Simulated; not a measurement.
The system is GdMg.

```xyz
2
Lattice="3.8240 0.0000 0.0000 0.0000 3.8240 0.0000 0.0000 0.0000 3.8240" Properties=species:S:1:pos:R:3 pbc="T T T"
Gd    0.0000    0.0000    0.0000
Mg    1.9120    1.9120    1.9120
```

Alike in all runs: program unnamed; functional PBE; potentials or basis built-in PAW; cutoff 420 eV (not typed: the program's choice for these potentials); k mesh 7 × 7 × 7; occupations fermi-dirac, width 0.05 eV.

Starts and where they ended:

| start | free energy over the lowest (meV/atom) | net moment (μB) | site or absolute moments (μB) | gap |
| --- | --- | --- | --- | --- |
| collinear spin, random start of up to 6.5 μB | 0.0 | -7.54 | Gd -7.18; Mg -0.03 | none (metal or under the smearing width) |
| no spin polarisation | 3685.6 | - | - | none (metal or under the smearing width) |
| collinear spin, ferromagnetic start of up to 7 μB | 0.0 | 7.54 | Gd +7.18; Mg +0.03 | none (metal or under the smearing width) |

Allowing spin polarisation gains 3686 meV/atom. A still lower state may exist.

Caveats: without U or exact exchange the f levels are misplaced, which can close gaps and shift moments and volumes; spin-orbit coupling is left out, which moves the levels of the heavy elements (some runs).

Cost: 3 timed runs behind this (PBE single point; inputs of 2 atoms) took 1.1 to 2.4 s of wall time each, on 2 threads of Arm Neoverse V2. Launch command: `dft run input.yaml --threads 2 --pin off --max-ram 5632MiB --backend cpu --events-out ev --progress --plain --runs-dir out`. The hosts were shared with other jobs. The program was a development build.
